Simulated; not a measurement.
# DySb: energy against volume and a worked fit

The structure is cubic, space group Fm-3m (No. 225). The conventional cell has a = 6.153 Å, b = 6.153 Å, c = 6.153 Å, α = 90.00°, β = 90.00°, γ = 90.00°. Dy (site symmetry m-3m) has 6 Sb at 3.08 Å as nearest neighbours. Sb (site symmetry m-3m) has 6 Dy at 3.08 Å as nearest neighbours.

The cell was scaled at fixed shape and fractions and run with an electronic-structure code, all-electron LAPW, scalar-relativistic; LDA, k mesh 8 × 8 × 8 on the cell of 2 atoms, fermi-dirac occupations of 0.05 eV, collinear spin, ferromagnetic start, no spin-orbit coupling. Energies are those that the program minimises, any entropy of the smearing included. For a metal such a mesh isn't converged to the digits shown. The magnetic state is the one that the start led to, which needn't be the lowest. Plain semilocal runs treat an open f shell poorly.

| V (Å³/atom) | energy over the lowest row (meV/atom) |
| --- | --- |
| 27.3715 | 2.28 |
| 27.9539 | 0.00 |
| 28.5362 | 2.17 |
| 29.1186 | ? |
| 29.7010 | 18.21 |
| 30.2834 | 31.33 |
| 30.8657 | 47.43 |

Q: Fit the third-order Birch-Murnaghan form, give V0, B0 and B′, and predict the energy left open.

A: With y = (V0/V)^(2/3), E = E0 + (9 V0 B0/16) [(y - 1)³ B′ + (y - 1)² (6 - 4y)]. Least squares through the rows shown give V0 = 27.9511 Å³/atom, E0 = 0.00 meV, B0 = 58.80 GPa (1 eV/Å³ = 160.218 GPa) and B′ = 3.88, with a largest miss of 0.00 meV. At V = 29.1186 the form with these constants gives 8.37 meV; the run gave 8.37 meV an atom.

Timing: the LDA equation of state behind this (2 atoms in its input) took 8.7 min (wall time) on 2 threads of AMD EPYC 7R43 (Zen 3). The host was shared, and the program was a development build.
